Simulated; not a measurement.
# TiRu (Pm-3m): relaxation of cell and atoms with PBE

Aim: the relaxation of cell and atoms of TiRu with PBE.

Everything below comes from runs of the program. Logs are shortened: lines on timing, memory, paths and dates and some standing lists are left out, and cuts for length are marked.

**1. Starting point**

The structure is cubic, space group Pm-3m (No. 221). Conventional cell: a = 3.067 Å, b = 3.067 Å, c = 3.067 Å, α = 90.00°, β = 90.00°, γ = 90.00°. Around Ru (site symmetry m-3m) lie 8 Ti at 2.66 Å. Ti (site symmetry m-3m) is surrounded by 8 Ru at 2.66 Å.

**2. Relaxation of cell and atoms, PBE**

Contents of input.yaml:

```yaml
crystal:
  lattice:
    - [3.067, 0.0, 0.0]
    - [0.0, 3.067, 0.0]
    - [0.0, 0.0, 3.067]
  atoms:
    - { symbol: Ru, position: [0.0, 0.0, 0.0] }
    - { symbol: Ti, position: [0.5, 0.5, 0.5] }
hamiltonian:
  xc: pbe
  pseudopotentials: { kind: paw }
kpoints:
  mp_grid: { grid: [9, 9, 9] }
scf:
  occupations: { method: fermi_dirac, width: 0.05 }
output:
  forces: true
  stress: true
  eigenvalues: true
  write_density: true
  write_potential: true
  elf: true
  volumetric_format: npy
relax:
  f_tol: 0.01
  max_steps: 40
  cell: { stress_tol: 0.05 }
```

Potentials or basis: built-in PAW.

On the command line:

```bash
$ dft run input.yaml --threads 2 --pin off --max-ram 5632MiB --backend cpu --events-out ev --progress --plain --runs-dir out
```

What it wrote:

```text
Warning: RAYON_NUM_THREADS=2 ignored (pool sized by the plan → 2); use --threads N
Engine: dft, x86_64-unknown-linux-gnu
Pseudopotentials: kind: paw
Pseudopotential: Ru, paw, valence charge 16, recommended cutoff 420 eV (normal), Ru.paw
Pseudopotential: Ti, paw, valence charge 12, recommended cutoff 420 eV (normal), Ti.paw
Functional definition: PBE
  parameter kappa = 0.804
  parameter beta = 0.06672455060314922
  exchange = pbe_x(kappa = kappa, mu = beta*pi^2/3)
  correlation = pbe_c(beta = beta)
Crystal: 2 atoms, lattice volume = 28.850 Å³
Basis set: ecut = 420 eV, 587 PW (Γ), exchange–correlation on 48×48×48 points (8 copies of the dense FFT grid, shifted against one another)
Bands: 18, of which v1, the nominal top of the filled ones, is band 14 counted from 1 (13 counted from 0)
Symmetry: 48 space group operations
Space group: Pm-3m (ITA 221), of the structure as read, at distance tolerance 3.1e-5 Å
k-points: 35 of 729
Non-local potential: Ru, projectors of the file, l = 0: 3, l = 1: 2, l = 2: 2, l = 3: 1
Non-local potential: Ti, projectors of the file, l = 0: 3, l = 1: 2, l = 2: 3, l = 3: 1
PAW form: soft (Blöchl's): semilocal exchange-correlation on the pseudo side does not see the compensation charge
PAW one-centre angular grid: Ru, 590 points (default); XC on 64 Gauss nodes
PAW one-centre angular grid: Ti, 590 points (default); XC on 64 Gauss nodes
Initial density: superposition of atomic densities (neutral atoms: chi_scale 0, normalization atom), corrected by the library's trained network
Initial wavefunctions: pseudopotential atomic-orbital guess
Functional: x = pbe(κ = 0.804, μ = 0.2195149727645171), c = pbe(β = 0.06672455060314922)
SCF iter   1: F=—  HF=-8379.851975 eV  |F-HF|=—  |Δ(HF+E_count)|=         —  Δρ=2.34e-3  dr2=2.12e-3  ethr=1.77e-3  ⟨swp⟩=4.8  Hψ=2531  notcnv=0
preconditioner: auto → none  [insulator: Δε(μ)=0.206 eV  Ē_g=4.418 eV  σ=0.050 eV  W_gap=0.77  n_scr=6 (ndim 8)  ℏωp=23.9 eV  f_vac=0.000  D(μ)=0.29/eV (n_scr^D=0)  ε∞_Penn≈30.4]
SCF iter   2: F=—  HF=-8379.852177 eV  |F-HF|=—  |Δ(HF+E_count)|=   2.02e-4  Δρ=9.11e-4  dr2=2.18e-4  ethr=7.58e-6  ⟨swp⟩=2.1  Hψ=1361  notcnv=0
SCF iter   3: F=—  HF=-8379.852196 eV  |F-HF|=—  |Δ(HF+E_count)|=   1.94e-5  Δρ=2.93e-4  dr2=2.34e-5  ethr=7.80e-7  ⟨swp⟩=2.5  Hψ=979  notcnv=0
SCF iter   4: F=—  HF=-8379.852210 eV  |F-HF|=—  |Δ(HF+E_count)|=   1.32e-5  Δρ=5.23e-5  dr2=1.49e-7  ethr=8.37e-8  ⟨swp⟩=2.4  Hψ=948  notcnv=0
iter 5 did not close the SCF: its close was put off for the readings that it lacked (scf_convergence_deferred on its scf_iter line)
SCF iter   5: F=-8379.852210 eV  HF=-8379.852210 eV  |F-HF|=1.51e-8  |Δ(HF+E_count)|=   2.41e-7  Δρ=8.99e-6  dr2=2.02e-8  ethr=5.33e-10  ⟨swp⟩=2.1  Hψ=1094  notcnv=0
SCF iter   6: F=-8379.852210 eV  HF=-8379.852210 eV  |F-HF|=7.28e-12  |Δ(HF+E_count)|=  1.78e-10  Δρ=1.70e-6  dr2=9.17e-11  ethr=7.22e-11  ⟨swp⟩=5.0  Hψ=3089  notcnv=0
the search or the solves at the SCF's close seem to have found levels that the self-consistency loop had missed (the run counts 1). By its estimate they hold under 1e-12 electrons; where the run keeps them, the occupations were computed again with them
SCF 1 converged in 6 iterations: F = -8379.852210 eV  dr2 = 9.17e-11
relax step   1: F+E_penalty+E_count = -8379.85220975 eV  Δ(F+E_penalty+E_count) = +0.000e0 eV  max|allowed force component| = 2.012e-29 eV/Å  Δτ_max = 0.0000 Å  P = +3.220 GPa  Ω = 28.850 Å³  (6 SCF iters, dr2 threshold 1.00e-7 eV, accepted)
Crystal: 2 atoms, lattice volume = 29.618 Å³
Initial density: handed on by an earlier stage of this run
Initial wavefunctions: those handed on with the density
iter 1 solved again at ethr=1.27e-4 eV; its pass at ethr=3.10e-3 eV (dr2=3.56e-2 eV) is discarded
SCF iter   1: F=—  HF=-8379.856872 eV  |F-HF|=—  |Δ(HF+E_count)|=         —  Δρ=8.49e-3  dr2=3.72e-2  ethr=1.27e-4  ⟨swp⟩=1.0  Hψ=3543  notcnv=0
preconditioner: auto → none  [insulator: Δε(μ)=0.191 eV  Ē_g=4.320 eV  σ=0.050 eV  W_gap=0.71  n_scr=6 (ndim 8)  ℏωp=23.6 eV  f_vac=0.000  D(μ)=0.23/eV (n_scr^D=0)  ε∞_Penn≈30.9]
SCF iter   2: F=—  HF=-8379.853808 eV  |F-HF|=—  |Δ(HF+E_count)|=   3.06e-3  Δρ=2.84e-3  dr2=3.97e-3  ethr=1.27e-4  ⟨swp⟩=1.8  Hψ=666  notcnv=0
SCF iter   3: F=—  HF=-8379.853436 eV  |F-HF|=—  |Δ(HF+E_count)|=   3.72e-4  Δρ=6.62e-4  dr2=2.12e-4  ethr=1.42e-5  ⟨swp⟩=2.0  Hψ=687  notcnv=0
SCF iter   4: F=—  HF=-8379.853414 eV  |F-HF|=—  |Δ(HF+E_count)|=   2.22e-5  Δρ=1.11e-4  dr2=1.24e-6  ethr=7.58e-7  ⟨swp⟩=2.5  Hψ=984  notcnv=0
[... 25 lines left out ...]
iter 5 did not close the SCF: its close was put off for the readings that it lacked (scf_convergence_deferred on its scf_iter line)
SCF iter   5: F=-8379.856249 eV  HF=-8379.856249 eV  |F-HF|=3.64e-12  |Δ(HF+E_count)|=  1.82e-11  Δρ=1.61e-7  dr2=5.76e-12  ethr=1.00e-12  ⟨swp⟩=2.6  Hψ=1050  notcnv=0
SCF iter   6: F=-8379.856249 eV  HF=-8379.856249 eV  |F-HF|=0.00e0  |Δ(HF+E_count)|=  1.82e-12  Δρ=4.47e-8  dr2=7.92e-13  ethr=1.00e-12  ⟨swp⟩=3.3  Hψ=2412  notcnv=0
SCF 4 converged in 6 iterations: F = -8379.856249 eV  dr2 = 7.92e-13
relax step   4: F+E_penalty+E_count = -8379.85624911 eV  Δ(F+E_penalty+E_count) = -4.315e-6 eV  max|allowed force component| = 8.546e-31 eV/Å  Δτ_max = 0.0000 Å  P = -0.000 GPa  Ω = 29.271 Å³  energy of the carried Pulay correction = -1.393e-4 eV  (6 SCF iters, accepted)
Initial wavefunctions: pseudopotential atomic-orbital guess (no wavefunctions were taken with the density)
iter 1 solved again at ethr=4.05e-9 eV; its pass at ethr=3.10e-3 eV (dr2=1.13e-6 eV) is discarded
SCF iter   1: F=—  HF=-8379.856364 eV  |F-HF|=—  |Δ(HF+E_count)|=         —  Δρ=1.16e-4  dr2=1.34e-7  ethr=4.05e-9  ⟨swp⟩=3.0  Hψ=4564  notcnv=0
preconditioner: auto → none  [insulator: Δε(μ)=0.201 eV  Ē_g=4.351 eV  σ=0.050 eV  W_gap=0.76  n_scr=6 (ndim 8)  ℏωp=23.8 eV  f_vac=0.000  D(μ)=0.26/eV (n_scr^D=0)  ε∞_Penn≈30.9]
SCF iter   2: F=—  HF=-8379.856381 eV  |F-HF|=—  |Δ(HF+E_count)|=   1.68e-5  Δρ=5.77e-5  dr2=3.09e-8  ethr=4.77e-10  ⟨swp⟩=2.0  Hψ=1120  notcnv=0
SCF iter   3: F=—  HF=-8379.856383 eV  |F-HF|=—  |Δ(HF+E_count)|=   1.96e-6  Δρ=6.30e-6  dr2=3.46e-9  ethr=1.10e-10  ⟨swp⟩=2.0  Hψ=735  notcnv=0
SCF iter   4: F=—  HF=-8379.856383 eV  |F-HF|=—  |Δ(HF+E_count)|=   1.67e-8  Δρ=9.08e-7  dr2=2.95e-11  ethr=1.23e-11  ⟨swp⟩=3.0  Hψ=1134  notcnv=0
iter 5 did not close the SCF: its close was put off for the readings that it lacked (scf_convergence_deferred on its scf_iter line)
SCF iter   5: F=-8379.856383 eV  HF=-8379.856383 eV  |F-HF|=1.82e-12  |Δ(HF+E_count)|=  3.77e-10  Δρ=8.34e-8  dr2=8.79e-13  ethr=1.00e-12  ⟨swp⟩=1.0  Hψ=630  notcnv=0
iter 6 did not close the SCF: its close was put off for the readings that it lacked (scf_convergence_deferred on its scf_iter line)
SCF iter   6: F=-8379.856383 eV  HF=-8379.856383 eV  |F-HF|=1.82e-12  |Δ(HF+E_count)|=    0.00e0  Δρ=1.06e-8  dr2=2.74e-14  ethr=1.00e-12  ⟨swp⟩=1.0  Hψ=630  notcnv=0
iter 7 did not close the SCF: its close was put off for the readings that it lacked (scf_convergence_deferred on its scf_iter line)
SCF iter   7: F=-8379.856383 eV  HF=-8379.856383 eV  |F-HF|=0.00e0  |Δ(HF+E_count)|=  1.82e-12  Δρ=2.35e-9  dr2=3.55e-16  ethr=1.00e-12  ⟨swp⟩=1.0  Hψ=630  notcnv=0
iter 8 did not close the SCF: its close was put off for the readings that it lacked (scf_convergence_deferred on its scf_iter line)
SCF iter   8: F=-8379.856383 eV  HF=-8379.856383 eV  |F-HF|=0.00e0  |Δ(HF+E_count)|=    0.00e0  Δρ=7.55e-10  dr2=3.25e-17  ethr=1.00e-12  ⟨swp⟩=1.0  Hψ=630  notcnv=0
SCF iter   9: F=-8379.856383 eV  HF=-8379.856383 eV  |F-HF|=1.82e-12  |Δ(HF+E_count)|=    0.00e0  Δρ=1.98e-10  dr2=8.11e-18  ethr=1.00e-12  ⟨swp⟩=2.0  Hψ=1513  notcnv=0
SCF 5 converged in 9 iterations: F = -8379.856383 eV  dr2 = 8.11e-18
relax step   5: F+E_penalty+E_count = -8379.85638280 eV  Δ(F+E_penalty+E_count) = -1.337e-4 eV  max|allowed force component| = 2.367e-30 eV/Å  Δτ_max = 0.0000 Å  P = -0.009 GPa  Ω = 29.271 Å³  stress off target by 9.00e-3 GPa  SCF on the basis re-selected at this cell (its energy is not comparable with the rows above)  (9 SCF iters)
basis re-selected at this cell: Δ(F+E_penalty+E_count) = -1.337e-4 eV, ΔP = -0.009 GPa vs the last step (what re-selecting the basis moved, of the pressure what is left beyond the Pulay correction that the steps carried, after the strain that the cell walked since its last selection, with what the two solves' SCF thresholds leave and, on support functions, any second-order correction that the steps lacked; it is no measure of the basis error at this ecutwfc). This SCF's stress stands 9.00e-3 GPa from its target on what of the cell is left free (relax.cell.stress_tol is 5.00e-2 GPa) and its largest allowed force component is 2.37e-30 eV/Å (relax.f_tol is 1.00e-2 eV/Å): within both
SCF converged after 9 iterations
Free energy (F): -8379.856383 eV
Harris-Foulkes:  -8379.856383 eV  (|F-HF|=1.82e-12)
Internal energy: -8379.853678 eV  (E = F + TS)
E sigma→0 (E₀):  -8379.855030 eV
Entropy (-TS):   -0.002705 eV (-1.352 meV/atom)
Fermi energy:    18.942470 eV
--- Per-component energies (eV) ---
  E_band       = -218.357220
  E_kinetic    = 788.383366
  E_local      = -2098.061955  (includes V_loc(G=0)·N_el)
  E_nonlocal   = 349.478427
  E_hartree    = 748.284984
  E_xc         = -289.245039
  E_vxc        = -362.789128  (∫ρ·V_xc dr)
  E_paw        = -4507.881483  (= ΣΔE_a)
  E_vpaw       = -391.937833  (= ΣTr[D̂ρ^β])
  E_aug_tail   = -0.000065  (compensation charges beyond the density's cutoff)
  E_ewald      = -3370.811913
  E_smearing   = -0.002705  (= −TS)
  E_closure    = 0.000000  (closes the sum)
  Σ components = -8379.856383   (vs F -8379.856383, Δ=0.00e0)
--- Forces (eV/Å), atoms counted from 1 ---
  atom   1  Ru     0.00000000     0.00000000     0.00000000
  atom   2  Ti    -0.00000000     0.00000000    -0.00000000
  max |Σ_I F_I| component: 4.73e-30 eV/Å
--- Stress (GPa, compression-positive) ---
       -0.009000      -0.000000       0.000000
       -0.000000      -0.009000       0.000000
        0.000000       0.000000      -0.009000
  P = ⅓ Tr σ = -0.0090 GPa (-0.090 kbar)
--- Band table (eV; the first three rows and the last of 35) ---
  k-point 0: bands = ["-53.6712", "-38.1876", "-23.6223", "-23.6223", "-23.6223", "-14.3231", "-14.3231", "-14.3231", "11.8256", "14.1390", "14.1390", "17.5101", "17.5101", "17.5101", "20.4684", "20.4684", "22.1383", "22.1383"]
  k-point 1: bands = ["-53.6699", "-38.1857", "-23.6375", "-23.6201", "-23.6201", "-14.3512", "-14.3234", "-14.3234", "12.0768", "14.2590", "14.3201", "17.4711", "17.4711", "17.5915", "20.2445", "20.5485", "21.7213", "21.7213"]
  k-point 2: bands = ["-53.6667", "-38.1811", "-23.6758", "-23.6144", "-23.6144", "-14.4220", "-14.3242", "-14.3242", "12.7778", "14.6035", "14.7996", "17.3830", "17.3830", "17.8195", "19.6429", "20.7472", "20.8804", "20.8804"]
  k-point 34: bands = ["-53.6410", "-38.1297", "-23.7296", "-23.7283", "-23.7283", "-14.5101", "-14.5101", "-14.5066", "15.4597", "15.5944", "15.5944", "17.4713", "17.4713", "17.5005", "19.6393", "19.6393", "21.7579", "21.7579"]
--- Relaxed structure (4 steps of the walk, 4 accepted, 1 SCFs on fresh bases) ---
  F+E_penalty+E_count = -8379.85638280 eV   max|allowed force component| = 2.367e-30 eV/Å   (the final SCF, on the basis selected at the relaxed cell)
  cell:  # Å, volume = 29.2709 Å³
    - [3.0818549997131472, 1.9961461402763537e-34, 3.2199141257724095e-34]
    - [-5.717604522399605e-35, 3.0818549997131472, 3.209883240645393e-35]
    - [-1.915899059260219e-34, 3.209883240645393e-35, 3.0818549997131472]
  atoms:
    - { symbol: Ru, position: [-2.779997508319934e-36, -3.270585303891457e-37, -1.6352926519427539e-37] }
    - { symbol: Ti, position: [0.5, 0.5, 0.5] }
```

Run time: 9.2 s. Hardware: 2 threads of Intel Xeon at 2.50GHz (Skylake/Cascade Lake), shared host; peak memory 0.35 GiB.

Results:

- Free energy: -8379.8564 eV
- Relaxed volume: 14.64 Å³/atom
- Relaxed cell: a = 3.082 Å, b = 3.082 Å, c = 3.082 Å, α = 90.00°, β = 90.00°, γ = 90.00°
- Space group after relaxing (to 0.05 Å): Pm-3m (No. 221)
- Energy gained by relaxing: 2.1 meV/atom
- Ionic steps: 5
- Pressure after relaxing: 0.0 GPa
- Band gap on the k mesh: none (metal or under the smearing width)

The path:
| step | energy change (eV) | largest force (eV/Å) | volume (Å³) |
| --- | --- | --- | --- |
| 1 | 0.0000 | 0.0000 | 28.85 |
| 2 | -0.0012 | 0.0000 | 29.62 |
| 3 | -0.0040 | 0.0000 | 29.28 |
| 4 | -0.0040 | 0.0000 | 29.27 |
| 5 | -0.0042 | 0.0000 | 29.27 |

Final structure:
```
Ru Ti
1.0
     3.08185    0.00000    0.00000
     0.00000    3.08185    0.00000
     0.00000    0.00000    3.08185
Ru Ti
1 1
Cartesian
  0.0000 0.0000 0.0000
  1.5409 1.5409 1.5409
```

Levels at points of the mesh, in eV from the Fermi level:
```
           k point  band 12  band 13  band 14  band 15  band 16  band 17
(0.00, 0.00, 0.00)    -1.43    -1.43    -1.43     1.53     1.53     3.20
```

Caveat: the plane-wave basis is chosen anew once the cell has moved, so the energies of steps on either side of that aren't comparable. Zero-point motion and thermal expansion aren't in these numbers.
